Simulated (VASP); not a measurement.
# GaP (F-43m) in VASP: a series of runs

One crystal, GaP, is run at these levels: PBE; tasks: single point.

All numbers are computed with VASP 6.6.1; they aren't measurements. Logs are shortened: lines on timing, memory, paths and dates and some standing lists are left out, and cuts for length are marked.

## 1. Starting point

It takes space group F-43m (No. 216, cubic). Conventional cell: a = 5.451 Å, b = 5.451 Å, c = 5.451 Å, α = 90.00°, β = 90.00°, γ = 90.00°. Ga (site symmetry -43m) is surrounded by 4 P at 2.36 Å. P (site symmetry -43m) is surrounded by 4 Ga at 2.36 Å.

## 2. Single point, PBE

Input file INCAR:

```
  PREC = Accurate
  ENCUT = 600
  EDIFF = 1E-7
  ISMEAR = 0
  SIGMA = 0.05
  LREAL = F
  LASPH = T
  NELM = 100
  ALGO = Normal
  ISIF = 2
  LWAVE = F
  LCHARG = F
  GGA = PE
  ADDGRID = F
```

Input file KPOINTS:

```
regular mesh
0
Gamma
  9 9 9
```

Input file POSCAR:

```
GaP
1.0
    0.0000000000      2.7252500000      2.7252500000
    2.7252500000      0.0000000000      2.7252500000
    2.7252500000      2.7252500000      0.0000000000
Ga P
1 1
Direct
    0.0000000000      0.0000000000      0.0000000000
    0.7500000000      0.7500000000      0.7500000000
```

Potentials or basis: VASP PAW PBE potentials, release 64 (Ga_h, P_h).

On the command line:

```sh
$ cat potpaw_PBE.64/Ga_h/POTCAR potpaw_PBE.64/P_h/POTCAR > POTCAR
$ mpirun -np 1 vasp_std > vasp.out
```

OUTCAR:

```text
PREC = Accurate
   ENCUT = 600
   EDIFF = 1E-7
   ISMEAR = 0
   LREAL = F
   LASPH = T
   NELM = 100
   ISIF = 2
   GGA = PE

 Found     35 irreducible k-points:

 Following reciprocal coordinates:
            Coordinates               Weight
  0.000000  0.000000  0.000000      1.000000
  0.111111  0.000000  0.000000      8.000000
  0.222222  0.000000  0.000000      8.000000
  0.333333  0.000000  0.000000      8.000000
  0.444444  0.000000  0.000000      8.000000
  0.111111  0.111111  0.000000      6.000000
   k-points           NKPTS =     35   k-points in BZ     NKDIM =     35   number of bands    NBANDS=     13
   number of dos      NEDOS =    301   number of ions     NIONS =      2
   total plane-waves  NPLWV =  32768
   dimension x,y,z NGX =    32 NGY =   32 NGZ =   32
   dimension x,y,z NGXF=    64 NGYF=   64 NGZF=   64
   ions per type =               1   1
   NGX,Y,Z   is equivalent  to a cutoff of  13.80, 13.80, 13.80 a.u.
   NGXF,Y,Z  is equivalent  to a cutoff of  27.61, 27.61, 27.61 a.u.
 SYSTEM =  unknown system
   PREC   = accura    normal or accurate (medium, high low for compatibility)
   ISTART =      0    job   : 0-new  1-cont  2-samecut
   ICHARG =      2    charge: 1-file 2-atom 10-const
   ISPIN  =      1    spin polarized calculation?
   LNONCOLLINEAR =      F non collinear calculations
   LSORBIT =      F    spin-orbit coupling
   LASPH  =      T    aspherical Exc in radial PAW
   ENCUT  =  600.0 eV  44.10 Ry    6.64 a.u.   7.70  7.70  7.70*2*pi/ulx,y,z
   NELM   =    100;   NELMIN=  2; NELMDL= -5     # of ELM steps
   EDIFF  = 0.1E-06   stopping-criterion for ELM
   LREAL  =      F    real-space projection
   EDIFFG = 0.1E-05   stopping-criterion for IOM
   NSW    =      0    number of steps for IOM
   IBRION =     -1    ionic relax: 0-MD 1-quasi-New 2-CG
   NFREE  =      0    steps in history (QN), initial steepest desc. (CG)
   ISIF   =      2    stress and relaxation
   ISYM   =      2    0-nonsym 1-usesym 2-fastsym
   POTIM  = 0.5000    time-step for ionic-motion
   TEBEG  =    0.0;   TEEND  =   0.0 temperature during run
   PSTRESS=    0.0 pullay stress
   NELECT =      18.0000    total number of electrons
   NUPDOWN=      -1.0000    fix difference up-down
   EMIN   =  10.00;   EMAX   =-10.00  energy-range for DOS
   EFERMI =   0.00;   METHOD = LEGACY
   ISMEAR =     0;   SIGMA  =   0.05  broadening in eV -4-tet -1-fermi 0-gaus
   EFERMI_NEDOS =   21; number of points for ismear=-14 and -15
   IALGO  =     38    algorithm
   IMIX   =      4    mixing-type and parameters
     AMIX     =   0.40;   BMIX     =  1.00
     AMIX_MAG =   1.60;   BMIX_MAG =  1.00
  volume/ion in A,a.u.               =      20.24       136.59
  Fermi-wavevector in a.u.,A,eV,Ry     =   1.249538  2.361284 21.243377  1.561344
  Thomas-Fermi vector in A             =   2.383574
   LORBIT       =      0    0 simple, 1 ext, 2 COOP (PROOUT), +10 PAW based schemes
   GGA     = PE    functional components
   LHFCALC =     F    Hartree Fock is set to
   AEXX    =    0.0000 exact exchange contribution
   IVDW    =     0    specifies the selected vdW correction
   LEPSILON=     F    determine dielectric tensor
   LRPA    =     F    only Hartree local field effects (RPA)
 non-spin polarized calculation
 Gauss-broadening in eV      SIGMA  =   0.05
  energy-cutoff  :      600.00
  volume of cell :       40.48
 maximum number of plane-waves:      1363
   NGX = 15   NGY = 15   NGZ = 15

 number of electron      17.9999989 magnetization

 Free energy of the ion-electron system (eV)
  ---------------------------------------------------
  ext. energy  EPLUGINS =         0.00000000
  ---------------------------------------------------
  free energy    TOTEN  =        -9.11647779 eV

  energy without entropy =       -9.11647779  energy(sigma->0) =       -9.11647779

 E-fermi :   5.8804     XC(G=0):  -9.8250

 val. band max:        5.6057963468   @ k =   0.0000   0.0000   0.0000
 cond. band min:       7.2048419367   @ k =   0.4444   0.4444   0.0000
 fundamental gap:      1.5990455900
 Fermi energy:         5.8804168726

 k-point     1 :       0.0000    0.0000    0.0000
  band No.  band energies     occupation
      1      -8.9149      2.00000
      2      -8.9149      2.00000
      3      -8.9149      2.00000
      4      -8.8153      2.00000
      5      -8.8153      2.00000
      6      -6.8899      2.00000
      7       5.6058      2.00000
      8       5.6058      2.00000
      9       5.6058      2.00000
     10       7.4333      0.00000
     11       9.4925      0.00000
     12       9.4925      0.00000
     13       9.4925      0.00000

 k-point     2 :       0.1111    0.0000    0.0000
  band No.  band energies     occupation
      1      -8.9260      2.00000
      2      -8.9112      2.00000
      3      -8.9112      2.00000
      4      -8.8154      2.00000
      5      -8.8154      2.00000
      6      -6.7292      2.00000
      7       4.2263      2.00000
      8       5.4190      2.00000
      9       5.4190      2.00000
     10       8.0359      0.00000
     11       9.7781      0.00000
     12       9.7781      0.00000
     13       9.9226      0.00000

 k-point     3 :       0.2222    0.0000    0.0000
  band No.  band energies     occupation
      1      -8.9524      2.00000
      2      -8.9022      2.00000
      3      -8.9022      2.00000
      4      -8.8147      2.00000
      5      -8.8147      2.00000
      6      -6.2680      2.00000
      7       2.2154      2.00000
      8       5.0376      2.00000
      9       5.0376      2.00000
     10       7.8579      0.00000
     11      10.2703      0.00000
     12      10.2703      0.00000
     13      11.5030      0.00000

 k-point     4 :       0.3333    0.0000    0.0000
  band No.  band energies     occupation
      1      -8.9792      2.00000
      2      -8.8943      2.00000
      3      -8.8943      2.00000
      4      -8.8117      2.00000
      5      -8.8117      2.00000
      6      -5.5851      2.00000
      7       0.3982      2.00000
      8       4.6983      2.00000
      9       4.6983      2.00000
     10       7.5060      0.00000
     11      10.4190      0.00000
     12      10.4190      0.00000
     13      13.2045      0.00000

 k-point     5 :       0.4444    0.0000    0.0000
  band No.  band energies     occupation
      1      -8.9956      2.00000
      2      -8.8904      2.00000
      3      -8.8904      2.00000
      4      -8.8084      2.00000
      5      -8.8084      2.00000
      6      -4.9372      2.00000
      7      -0.8383      2.00000
      8       4.5106      2.00000
      9       4.5106      2.00000
     10       7.3054      0.00000
     11      10.3410      0.00000
     12      10.3410      0.00000
     13      13.8665      0.00000

 k-point     6 :       0.1111    0.1111    0.0000
  band No.  band energies     occupation
      1      -8.9334      2.00000
      2      -8.9073      2.00000
      3      -8.9073      2.00000
      4      -8.8187      2.00000
      5      -8.8128      2.00000
      6      -6.6759      2.00000
      7       4.2889      2.00000
      8       5.0710      2.00000
      9       5.0711      2.00000
     10       8.5266      0.00000
     11       9.0864      0.00000
     12      10.2616      0.00000
     13      10.2616      0.00000

 [... further k-points ...]
[... 5 lines left out ...]
  --------------------------------------------------------------------------------------
  -------------------------------------------------------------------------------------
  Total        0.5405145      0.5405145      0.5405145      0.0000000      0.0000000      0.0000000
  in kB       21.3928627     21.3928627     21.3928627      0.0000000      0.0000000      0.0000000
  external PRESSURE =      21.3928627 kB  Pullay stress =       0.0000000 kB

 VOLUME and BASIS-vectors are now :
 -----------------------------------------------------------------------------
  energy-cutoff  :      600.00
  volume of cell :       40.48
      direct lattice vectors                 reciprocal lattice vectors
     0.000000000  2.725250000  2.725250000    -0.183469406  0.183469406  0.183469406
     2.725250000  0.000000000  2.725250000     0.183469406 -0.183469406  0.183469406
     2.725250000  2.725250000  0.000000000     0.183469406  0.183469406 -0.183469406

 POSITION                                       TOTAL-FORCE (eV/Angst)
 -----------------------------------------------------------------------------------
      0.00000      0.00000      0.00000        -0.000000     -0.000000     -0.000000
      4.08788      4.08788      4.08788         0.000000      0.000000      0.000000
 -----------------------------------------------------------------------------------
    total drift:                                0.000001      0.000001      0.000000

  FREE ENERGIE OF THE ION-ELECTRON SYSTEM (eV)
  ---------------------------------------------------
  free  energy   TOTEN  =        -9.1164777891 eV

  energy  without entropy=       -9.1164777891  energy(sigma->0) =       -9.11647779
```

Wall time 12 s (1 thread of Intel Xeon Platinum 8488C (Sapphire Rapids), shared host); peak memory 0.18 GiB.

The run converged, but some of its settings lie outside the range that counts as converged, so its numbers aren't taken as properties of the crystal.

Results:

| Item | Value |
| --- | --- |
| Free energy | -9.1165 eV |
| Pressure | 2.1 GPa |
| Band gap on the k mesh | 1.60 eV, indirect (least direct gap 1.83 eV) |

Caveat: an odd mesh through Γ misses points on the zone boundary, where band edges often lie.

## 3. Single point, PBE

INCAR is that of step 2.

KPOINTS is that of step 2.

Input file POSCAR:

```
GaP
1.0
    0.0000000000      2.7252500000      2.7252500000
    2.7252500000      0.0000000000      2.7252500000
    2.7252500000      2.7252500000      0.0000000000
Ga P
1 1
Direct
    0.0157400000      0.0045280000      0.0066030000
    0.7279940000      0.7735060000      0.7539700000
```

Potentials or basis: VASP PAW PBE potentials, release 64 (Ga_h, P_h).

On the command line:

```sh
$ cat potpaw_PBE.64/Ga_h/POTCAR potpaw_PBE.64/P_h/POTCAR > POTCAR
$ mpirun -np 1 vasp_std > vasp.out
```

It took 82 s on 1 thread of Intel Xeon Platinum 8488C (Sapphire Rapids), shared host; peak memory 0.37 GiB.

These settings aren't checked as converged: the numbers below hold their error.

Results:

| Quantity | Value |
| --- | --- |
| Free energy | -9.0243 eV |
| Pressure | 2.8 GPa |
| Largest force | 1.502 eV/Å |
| Band gap on the k mesh | 1.14 eV, indirect (least direct gap 1.52 eV) |

Caveat: an odd mesh through Γ misses points on the zone boundary, where band edges often lie.

## 4. Single point, PBE

INCAR: that of step 3 with these lines changed.

```diff
@@ -1,3 +1,3 @@
   PREC = Accurate
-  ENCUT = 600
+  ENCUT = 500
   EDIFF = 1E-7
```

Input file KPOINTS:

```
regular mesh
0
Gamma
  10 10 10
```

Input file POSCAR:

```
GaP
1.0
    0.0000000000      2.7252500000      2.7252500000
    2.7252500000      0.0000000000      2.7252500000
    2.7252500000      2.7252500000      0.0000000000
Ga P
1 1
Direct
    0.0000000000      0.0000000000      0.0000000000
    0.7500000000      0.7500000000      0.7500000000
```

Potentials or basis: VASP PAW PBE potentials, release 64 (Ga_h, P_h).

On the command line:

```sh
$ cat potpaw_PBE.64/Ga_h/POTCAR potpaw_PBE.64/P_h/POTCAR > POTCAR
$ mpirun -np 1 vasp_std > vasp.out
```

OUTCAR:

```text
PREC = Accurate
   ENCUT = 500
   EDIFF = 1E-7
   ISMEAR = 0
   LREAL = F
   LASPH = T
   NELM = 100
   ISIF = 2
   GGA = PE

 Found     47 irreducible k-points:

 Following reciprocal coordinates:
            Coordinates               Weight
  0.000000  0.000000  0.000000      1.000000
  0.100000  0.000000  0.000000      8.000000
  0.200000  0.000000  0.000000      8.000000
  0.300000  0.000000  0.000000      8.000000
  0.400000  0.000000  0.000000      8.000000
  0.500000  0.000000  0.000000      4.000000
   k-points           NKPTS =     47   k-points in BZ     NKDIM =     47   number of bands    NBANDS=     13
   number of dos      NEDOS =    301   number of ions     NIONS =      2
   total plane-waves  NPLWV =  21952
   dimension x,y,z NGX =    28 NGY =   28 NGZ =   28
   dimension x,y,z NGXF=    56 NGYF=   56 NGZF=   56
   ions per type =               1   1
   NGX,Y,Z   is equivalent  to a cutoff of  12.08, 12.08, 12.08 a.u.
   NGXF,Y,Z  is equivalent  to a cutoff of  24.16, 24.16, 24.16 a.u.
 SYSTEM =  unknown system
   PREC   = accura    normal or accurate (medium, high low for compatibility)
   ISTART =      0    job   : 0-new  1-cont  2-samecut
   ICHARG =      2    charge: 1-file 2-atom 10-const
   ISPIN  =      1    spin polarized calculation?
   LNONCOLLINEAR =      F non collinear calculations
   LSORBIT =      F    spin-orbit coupling
   LASPH  =      T    aspherical Exc in radial PAW
   ENCUT  =  500.0 eV  36.75 Ry    6.06 a.u.   7.03  7.03  7.03*2*pi/ulx,y,z
   NELM   =    100;   NELMIN=  2; NELMDL= -5     # of ELM steps
   EDIFF  = 0.1E-06   stopping-criterion for ELM
   LREAL  =      F    real-space projection
   EDIFFG = 0.1E-05   stopping-criterion for IOM
   NSW    =      0    number of steps for IOM
   IBRION =     -1    ionic relax: 0-MD 1-quasi-New 2-CG
   NFREE  =      0    steps in history (QN), initial steepest desc. (CG)
   ISIF   =      2    stress and relaxation
   ISYM   =      2    0-nonsym 1-usesym 2-fastsym
   POTIM  = 0.5000    time-step for ionic-motion
   TEBEG  =    0.0;   TEEND  =   0.0 temperature during run
   PSTRESS=    0.0 pullay stress
   NELECT =      18.0000    total number of electrons
   NUPDOWN=      -1.0000    fix difference up-down
   EMIN   =  10.00;   EMAX   =-10.00  energy-range for DOS
   EFERMI =   0.00;   METHOD = LEGACY
   ISMEAR =     0;   SIGMA  =   0.05  broadening in eV -4-tet -1-fermi 0-gaus
   EFERMI_NEDOS =   21; number of points for ismear=-14 and -15
   IALGO  =     38    algorithm
   IMIX   =      4    mixing-type and parameters
     AMIX     =   0.40;   BMIX     =  1.00
     AMIX_MAG =   1.60;   BMIX_MAG =  1.00
  volume/ion in A,a.u.               =      20.24       136.59
  Fermi-wavevector in a.u.,A,eV,Ry     =   1.249538  2.361284 21.243377  1.561344
  Thomas-Fermi vector in A             =   2.383574
   LORBIT       =      0    0 simple, 1 ext, 2 COOP (PROOUT), +10 PAW based schemes
   GGA     = PE    functional components
   LHFCALC =     F    Hartree Fock is set to
   AEXX    =    0.0000 exact exchange contribution
   IVDW    =     0    specifies the selected vdW correction
   LEPSILON=     F    determine dielectric tensor
   LRPA    =     F    only Hartree local field effects (RPA)
 non-spin polarized calculation
 Gauss-broadening in eV      SIGMA  =   0.05
  energy-cutoff  :      500.00
  volume of cell :       40.48
 maximum number of plane-waves:      1056
   NGX = 13   NGY = 13   NGZ = 13

 number of electron      17.9999986 magnetization

 Free energy of the ion-electron system (eV)
  ---------------------------------------------------
  ext. energy  EPLUGINS =         0.00000000
  ---------------------------------------------------
  free energy    TOTEN  =        -9.11704340 eV

  energy without entropy =       -9.11704340  energy(sigma->0) =       -9.11704340

 E-fermi :   5.8106     XC(G=0):  -9.8254

 val. band max:        5.6071504257   @ k =   0.0000   0.0000   0.0000
 cond. band min:       7.2121426541   @ k =   0.4000   0.4000   0.0000
 fundamental gap:      1.6049922284
 Fermi energy:         5.8106216701

 k-point     1 :       0.0000    0.0000    0.0000
  band No.  band energies     occupation
      1      -8.8966      2.00000
      2      -8.8966      2.00000
      3      -8.8966      2.00000
      4      -8.7970      2.00000
      5      -8.7970      2.00000
      6      -6.8902      2.00000
      7       5.6071      2.00000
      8       5.6071      2.00000
      9       5.6072      2.00000
     10       7.4326      0.00000
     11       9.4943      0.00000
     12       9.4943      0.00000
     13       9.4943      0.00000
[... 65 lines left out ...]
 k-point     6 :       0.5000    0.0000    0.0000
  band No.  band energies     occupation
      1      -8.9814      2.00000
      2      -8.8722      2.00000
      3      -8.8722      2.00000
      4      -8.7902      2.00000
      5      -8.7902      2.00000
      6      -4.8207      2.00000
      7      -1.0289      2.00000
      8       4.4870      2.00000
      9       4.4870      2.00000
     10       7.2795      0.00000
     11      10.3255      0.00000
     12      10.3255      0.00000
     13      13.8889      0.00000

 [... further k-points ...]
[... 5 lines left out ...]
  --------------------------------------------------------------------------------------
  -------------------------------------------------------------------------------------
  Total        0.5489138      0.5489138      0.5489138     -0.0000000      0.0000000     -0.0000000
  in kB       21.7252943     21.7252943     21.7252943     -0.0000000      0.0000000     -0.0000000
  external PRESSURE =      21.7252943 kB  Pullay stress =       0.0000000 kB

 VOLUME and BASIS-vectors are now :
 -----------------------------------------------------------------------------
  energy-cutoff  :      500.00
  volume of cell :       40.48
      direct lattice vectors                 reciprocal lattice vectors
     0.000000000  2.725250000  2.725250000    -0.183469406  0.183469406  0.183469406
     2.725250000  0.000000000  2.725250000     0.183469406 -0.183469406  0.183469406
     2.725250000  2.725250000  0.000000000     0.183469406  0.183469406 -0.183469406

 POSITION                                       TOTAL-FORCE (eV/Angst)
 -----------------------------------------------------------------------------------
      0.00000      0.00000      0.00000        -0.000000     -0.000000     -0.000000
      4.08788      4.08788      4.08788         0.000000      0.000000      0.000000
 -----------------------------------------------------------------------------------
    total drift:                                0.000006      0.000006      0.000006

  FREE ENERGIE OF THE ION-ELECTRON SYSTEM (eV)
  ---------------------------------------------------
  free  energy   TOTEN  =        -9.1170433987 eV

  energy  without entropy=       -9.1170433987  energy(sigma->0) =       -9.11704340
```

stdout:

```text
POSCAR found type information on POSCAR GaP
 POSCAR found :  2 types and       2 ions
 scaLAPACK will be used
 LDA part: xc-table for (Slater+PW92), standard interpolation
 POSCAR, INCAR and KPOINTS ok, starting setup
 FFT: planning ... GRIDC
 FFT: planning ... GRID_SOFT
 FFT: planning ... GRID
 WAVECAR not read
 entering main loop
```

It took 12 s on 1 thread of Intel Xeon Platinum 8488C (Sapphire Rapids), shared host; peak memory 0.16 GiB.

These settings aren't checked as converged: the numbers below hold their error.

What came out:

```yaml
Free_energy: -9.1170 eV
Pressure: 2.2 GPa
Band_gap_on_the_k_mesh: 1.60 eV, indirect (least direct gap 1.83 eV)
```

Caveat: the cutoff is under 1.25 times the usual one of these potentials, so pressure, stress and relaxed cells hold a basis-set (Pulay) error.

## 5. Single point, PBE

INCAR is that of step 4.

KPOINTS is that of step 4.

Input file POSCAR:

```
GaP
1.0
    0.0000000000      2.7252500000      2.7252500000
    2.7252500000      0.0000000000      2.7252500000
    2.7252500000      2.7252500000      0.0000000000
Ga P
1 1
Direct
    0.0157400000      0.0045280000      0.0066030000
    0.7279940000      0.7735060000      0.7539700000
```

On the command line:

```sh
$ cat potpaw_PBE.64/Ga_h/POTCAR potpaw_PBE.64/P_h/POTCAR > POTCAR
$ mpirun -np 1 vasp_std > vasp.out
```

Wall time 1.8 min (1 thread of Intel Xeon Platinum 8488C (Sapphire Rapids), shared host); peak memory 0.37 GiB.

The run converged, but some of its settings lie outside the range that counts as converged, so its numbers aren't taken as properties of the crystal.

What came out:

| Property | Result |
| --- | --- |
| Free energy | -9.0249 eV |
| Pressure | 2.8 GPa |
| Largest force | 1.503 eV/Å |
| Band gap on the k mesh | 1.12 eV, indirect (least direct gap 1.52 eV) |

Caveat: the cutoff is under 1.25 times the usual one of these potentials, so pressure, stress and relaxed cells hold a basis-set (Pulay) error.

## 6. The reference run

An earlier run on the cell as given: functional PBE; potentials or basis VASP PAW PBE potentials, release 64 (Ga_d, P); cutoff 520 eV; k mesh 8 × 8 × 8; occupations fermi-dirac, width 0.05 eV; no spin polarisation.

* Pressure: 2.5 GPa
* Band gap on the k mesh: 1.64 eV, indirect (least direct gap 1.83 eV)
